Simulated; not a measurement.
**InGaP2 under changes of volume**

One of the cells (23.615 Å³/atom); the others are scaled copies at fixed shape and fractional positions:

```
In Ga P
1.0
     2.02737    1.17050    6.63434
    -2.02737    1.17050    6.63434
     0.00000   -2.34101    6.63434
In Ga P
1 1 2
Direct
  0.49975 0.49975 0.49975
  0.99978 0.99978 0.99978
  0.37004 0.37004 0.37004
  0.88043 0.88043 0.88043
```

The cell comes from a database or a generator and needn't be the stable form of this composition.

```yaml
Program: an electronic-structure code
Functional: PBEsol
Potentials_or_basis: all-electron LAPW, scalar-relativistic
Cutoff: 249 eV (chosen from the basis error)
Basis_error_allowed: 0.002 eV/atom
k_mesh: 8 × 8 × 8
Occupations: fermi-dirac, width 0.05 eV
Spin: no spin polarisation
```

```csv
volume (Å³/atom),energy over the lowest point (meV/atom),pressure (GPa),gap on the mesh (eV),largest force (eV/Å)
22.198,2.94,1.9,0.81,0.142
22.671,0.00,0.2,0.70,0.104
23.143,1.68,-1.3,0.59,0.069
23.615,?,?,?,?
24.088,16.96,-3.8,0.38,0.069
24.560,29.66,-4.8,0.27,0.082
25.032,45.27,-5.7,0.18,0.093
```

Task: What does the run at 23.615 Å³/atom give?

Result: Energy over the lowest point 7.49 meV/atom; pressure -2.6 GPa; gap on the mesh 0.48 eV; largest force 0.055 eV/Å.

Worked out: A Birch-Murnaghan fit of order 3 (a polynomial in V^(-2/3)) to the other rows has its minimum at 22.73 Å³/atom with B0 = V·E''(V) = 74 GPa and B' = 4.6 at fixed shape and positions, which overstates the stiffness. It gives 7.48 meV/atom at 23.615 Å³/atom, against the run's 7.49, and -dE/dV = -2.6 GPa, against -2.6. A straight line through the other rows of the gap, of slope -5.28 eV per unit of ln V (its deformation potential), gives 0.48 eV, against the run's 0.48.

Energies are extrapolated to zero smearing.

Caveats: spin-orbit coupling is left out, which moves the levels of the heavy elements.

A mesh can miss the band edges.

Timing: 7 timed runs behind this (PBEsol single point; inputs of 4 atoms) took 47 to 64 s of wall time each (median 56 s), on 2 threads of Intel Xeon at 2.7 GHz. Launch command: `dft run input.yaml --threads 2 --pin off --max-ram 6144MiB --backend cpu --events-out ev --progress --plain --runs-dir out`. The hosts were shared with other jobs. The program was a development build.
